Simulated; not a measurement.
The system is CaF2.

```
CELL_PARAMETERS angstrom
3.53250 0.00000 0.00000
0.00000 4.16744 0.00000
0.00000 0.00000 5.97778
ATOMIC_POSITIONS crystal
Ca 0.00000 0.85503 0.20191
Ca 0.00000 0.14497 0.70191
F 0.50000 0.91036 0.48008
F 0.00000 0.36682 0.35101
F 0.00000 0.63318 0.85101
F 0.50000 0.08964 0.98008
```

The cell comes from a database or a generator and needn't be the stable form of this composition.

A run of the program on this cell left the log below. Logs are shortened: lines on timing, memory, paths and dates and some standing lists are left out, and cuts for length are marked.

```text
Warning: RAYON_NUM_THREADS=2 ignored (pool sized by the plan → 2); use --threads N
scf.n_extra_bands = 15 over 24 filled bands (N_el = 48.0): the run solves 39 bands
Engine: dft, x86_64-unknown-linux-gnu
Pseudopotentials: kind: paw
Pseudopotential: Ca, paw, valence charge 10, recommended cutoff 420 eV (normal), Ca.paw
Pseudopotential: F, paw, valence charge 7, recommended cutoff 420 eV (normal), F.paw
Functional definition: PBE
  parameter kappa = 0.804
  parameter beta = 0.06672455060314922
  exchange = pbe_x(kappa = kappa, mu = beta*pi^2/3)
  correlation = pbe_c(beta = beta)
Crystal: 6 atoms, lattice volume = 88.002 Å³
Basis set: ecut = 420 eV, 1693 PW (Γ), exchange–correlation on 48×60×80 points (8 copies of the dense FFT grid, shifted against one another)
Bands: 39, of which v1, the nominal top of the filled ones, is band 24 counted from 1 (23 counted from 0)
Symmetry: 4 space group operations
Space group: Pmc21 (ITA 26), of the structure as read, at distance tolerance 4.4e-5 Å
k-points: 60 of 280 (time reversal used)
Non-local potential: Ca, projectors of the file, l = 0: 3, l = 1: 2, l = 2: 2
Non-local potential: F, projectors of the file, l = 0: 2, l = 1: 2, l = 2: 1
PAW form: soft (Blöchl's): semilocal exchange-correlation on the pseudo side does not see the compensation charge
PAW one-centre angular grid: Ca, 110 points (default); XC on 64 Gauss nodes
PAW one-centre angular grid: F, 110 points (default); XC on 64 Gauss nodes
Initial density: superposition of atomic densities (neutral atoms: chi_scale 0, normalization atom), corrected by the library's trained network
Initial wavefunctions: pseudopotential atomic-orbital guess
Functional: x = pbe(κ = 0.804, μ = 0.2195149727645171), c = pbe(β = 0.06672455060314922)
SCF iter   1: F=—  HF=-6878.530631 eV  |F-HF|=—  |Δ(HF+E_count)|=         —  Δρ=1.81e-3  dr2=2.19e-3  ethr=1.77e-3  ⟨swp⟩=7.0  Hψ=12060  notcnv=0  defer=132
[... 13 lines left out ...]
Free energy (F): -6878.533508 eV
Harris-Foulkes:  -6878.533508 eV  (|F-HF|=5.01e-9)
Internal energy: -6878.533508 eV  (E = F + TS)
E sigma→0 (E₀):  -6878.533508 eV
Fermi energy:    5.980056 eV
--- Per-component energies (eV) ---
  E_band       = -416.095145
  E_kinetic    = 1385.417365
  E_local      = -3772.304879  (includes V_loc(G=0)·N_el)
  E_nonlocal   = 420.104600
  E_hartree    = 1349.968835
  E_xc         = -597.256915
  E_vxc        = -756.044132  (∫ρ·V_xc dr)
  E_paw        = -2518.743833  (= ΣΔE_a)
  E_vpaw       = -393.211288  (= ΣTr[D̂ρ^β])
  E_aug_tail   = 0.008220  (compensation charges beyond the density's cutoff)
  E_ewald      = -3145.726902
  E_smearing   = -0.000000  (= −TS)
  E_closure    = 0.000000  (closes the sum)
  Σ components = -6878.533508   (vs F -6878.533508, Δ=0.00e0)
--- Forces (eV/Å), atoms counted from 1 ---
  atom   1  Ca     0.00000000    -0.00387373     0.00756490
  atom   2  Ca     0.00000000     0.00387373     0.00756490
  atom   3  F      0.00000000     0.03292097    -0.01285904
  atom   4  F      0.00000000     0.00604287     0.00530690
  atom   5  F     -0.00000000    -0.00604287     0.00530690
  atom   6  F      0.00000000    -0.03292097    -0.01285904
  max |Σ_I F_I| component: 2.55e-5 eV/Å
--- Stress (GPa, compression-positive) ---
        0.098684       0.000000       0.000000
        0.000000      -0.299709       0.000000
        0.000000       0.000000      -0.239396
  P = ⅓ Tr σ = -0.1468 GPa (-1.468 kbar)
--- Band table (eV; the first three rows and the last of 60) ---
  k-point 0: bands = ["-34.0155", "-33.9485", "-17.7133", "-17.2298", "-16.8439", "-16.7806", "-14.9915", "-14.9358", "-14.9082", "-14.8990", "-14.7887", "-14.3901", "0.3916", "0.6767", "0.7166", "0.8469", "1.1830", "1.2895", "1.5724", "2.0225", "2.3574", "2.3624", "2.3900", "2.4094", "9.0575", "9.9718", "11.1615", "11.4991", "11.8829", "11.9713", "12.0307", "12.3717", "12.6144", "13.0594", "13.4105", "14.6846", "15.9701", "17.6444", "18.5822"]
  k-point 1: bands = ["-34.0092", "-33.9549", "-17.6721", "-17.2817", "-16.8390", "-16.7869", "-14.9836", "-14.9288", "-14.9162", "-14.8891", "-14.7574", "-14.4268", "0.5020", "0.7289", "0.7316", "0.8775", "1.1493", "1.2706", "1.4631", "1.8759", "2.3637", "2.3771", "2.3968", "2.4058", "9.2785", "10.2175", "10.8931", "11.5756", "11.9127", "11.9166", "12.0795", "12.3665", "12.6328", "12.9702", "13.4295", "13.8291", "16.9867", "17.6685", "18.4700"]
  k-point 2: bands = ["-33.9925", "-33.9718", "-17.5599", "-17.4114", "-16.8238", "-16.8034", "-14.9629", "-14.9372", "-14.9110", "-14.8924", "-14.6546", "-14.5259", "0.7425", "0.7685", "0.8672", "0.9589", "1.0626", "1.1908", "1.3036", "1.5456", "2.3789", "2.3949", "2.4019", "2.4069", "9.8033", "10.3923", "10.8923", "11.5103", "11.8575", "11.9935", "12.0856", "12.1895", "12.4825", "12.7415", "13.3268", "13.4069", "17.7914", "17.9778", "18.6859"]
  k-point 59: bands = ["-33.9637", "-33.9479", "-17.4144", "-17.3619", "-17.3310", "-17.2007", "-15.0546", "-14.9159", "-14.9071", "-14.7301", "-14.4033", "-14.2841", "0.2508", "0.4694", "0.6357", "0.7471", "1.2144", "1.4179", "1.5020", "1.6238", "1.8689", "1.9026", "2.6250", "2.7076", "10.8314", "11.0347", "11.1654", "11.2875", "11.8659", "12.2879", "12.5904", "12.7397", "13.1196", "13.3061", "15.2831", "15.7191", "16.1546", "16.9475", "18.0630"]
```

Task: Write the input and the command behind it.

Result: Band structure with PBE, no spin polarisation. The files as run (others can give the same):

input.yaml
```yaml
crystal:
  lattice:
    - [3.532502, 0.0, 0.0]
    - [0.0, 4.167439, 0.0]
    - [0.0, 0.0, 5.977778]
  atoms:
    - { symbol: Ca, position: [0.0, 0.855033, 0.201911] }
    - { symbol: Ca, position: [0.0, 0.144967, 0.701911] }
    - { symbol: F, position: [0.5, 0.910365, 0.480081] }
    - { symbol: F, position: [0.0, 0.36682, 0.351008] }
    - { symbol: F, position: [0.0, 0.63318, 0.851008] }
    - { symbol: F, position: [0.5, 0.089635, 0.980081] }
hamiltonian:
  xc: pbe
  pseudopotentials: { kind: paw }
kpoints:
  mp_grid: { grid: [8, 7, 5] }
  band_path:
    path:
      - [[0.0, 0.0, 0.0], [0.5, 0.0, 0.0], [0.5, 0.5, 0.0], [0.0, 0.5, 0.0], [0.0, 0.0, 0.0], [0.0, 0.0, 0.5], [0.5, 0.0, 0.5], [0.5, 0.5, 0.5], [0.0, 0.5, 0.5], [0.0, 0.0, 0.5]]
      - [[0.0, 0.5, 0.0], [0.0, 0.5, 0.5]]
      - [[0.5, 0.0, 0.5], [0.5, 0.0, 0.0]]
      - [[0.5, 0.5, 0.0], [0.5, 0.5, 0.5]]
    npoints: 14
scf:
  occupations: { method: fermi_dirac, width: 0.05 }
  n_extra_bands: 15
output:
  forces: true
  stress: true
  eigenvalues: true
  fatbands: false
```

Potentials or basis: built-in PAW.
Command:
```bash
$ dft run input.yaml --threads 2 --pin off --max-ram 5632MiB --backend cpu --events-out ev --progress --plain --runs-dir out
```

Caveat: the pressure holds a Pulay correction of +0.5 GPa for the finite cutoff.
